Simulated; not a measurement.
NbAs: the effect of functional

The system is NbAs.

```
Nb As
1.0
    -1.72585    1.72585    5.84000
     1.72585   -1.72585    5.84000
     1.72585    1.72585   -5.84000
Nb As
2 2
Direct
  0.50000 0.00000 0.50000
  0.75000 0.75000 0.00000
  0.91600 0.41600 0.50000
  0.16600 0.16600 0.00000
```

Alike in all runs:

- Program: an electronic-structure code
- Task: band structure
- Potentials or basis: all-electron LAPW, scalar-relativistic
- Basis error allowed: 0.002 eV/atom
- k mesh: 11 × 11 × 11
- Occupations: fermi-dirac, width 0.05 eV
- Spin: no spin polarisation

```csv
functional,cutoff,pressure (GPa),largest force (eV/Å)
PBEsol,247 eV (chosen from the basis error),-2.3,0.29
LDA,246 eV (chosen from the basis error),?,?
r2SCAN,247 eV (chosen from the basis error),1.9,0.28
PBE,247 eV (chosen from the basis error),3.3,0.30
```

Task: What does the run with functional LDA give?

Result: Pressure -5.5 GPa; largest force 0.27 eV/Å.

Time and hardware: 4 timed runs behind this (inputs of 4 atoms) took 2.8 to 3.1 min of wall time each, on 2 threads of Arm Neoverse V1. The hosts were shared with other jobs. The program was a development build.
